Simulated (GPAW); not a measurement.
GaSb: single point with PBE

The system is GaSb.

```
Sb Ga
1.0
     0.03059    3.05900    3.05900
     3.05900    0.03059    3.05900
     3.08959    3.08959    0.00000
Sb Ga
1 1
Direct
  0.75000 0.75000 0.75000
  0.00000 0.00000 0.00000
```

The cell isn't the ideal one: strain = 0.02.

- Program: GPAW 26.7.0
- Task: single point
- Functional: PBE
- Potentials or basis: GPAW PAW data sets (gpaw-data 1.2.1)
- Cutoff: 600 eV
- Basis: pw
- k mesh: 8 × 8 × 8
- Occupations: fermi-dirac, width 0.05 eV
- Spin: no spin polarisation
- Maxiter: 150

```json
{
 "Pressure": "2.4 GPa",
 "Largest force": "0.156 eV/Å",
 "Band gap on the k mesh": "0.09 eV, direct"
}
```

Forces on the atoms (eV/Å):
```
Sb   0.000  0.000  0.156
Ga   0.000  0.000 -0.156
```

Stress tensor (GPa, compression positive):
```
 2.39 -1.18  0.00
-1.18  2.39  0.00
 0.00  0.00  2.37
```

Levels at points of the mesh, in eV from the valence-band top:
| k point | band 6 | band 7 | band 8 | band 9 | band 10 | band 11 | band 12 | band 13 |
| --- | --- | --- | --- | --- | --- | --- | --- | --- |
| (0.00, 0.00, 0.00) | -11.47 | -0.06 | -0.05 | 0.00 | 0.09 | 2.67 | 2.80 | 2.92 |
| (0.50, 0.00, 0.00) | -9.85 | -6.38 | -1.22 | -1.21 | 0.35 | 3.67 | 3.81 | 6.45 |
| (0.50, 0.00, 0.50) | -9.09 | -6.79 | -2.58 | -2.58 | 0.91 | 1.25 | 8.70 | 8.71 |
| (0.50, 0.50, 0.00) | -9.10 | -6.78 | -2.67 | -2.50 | 0.89 | 1.28 | 8.71 | 8.75 |
| (0.50, 0.50, 0.50) | -9.95 | -6.33 | -1.13 | -1.13 | 0.49 | 3.72 | 3.86 | 6.53 |

Run time: 50 s on 1 thread of Arm Neoverse V1 (shared host), peak memory 0.23 GiB.

Caveat: the density grid can change from cell to cell, which puts small steps into energies and stress; spin-orbit coupling is left out, which moves the levels of the heavy elements. A k mesh can miss the band edges.
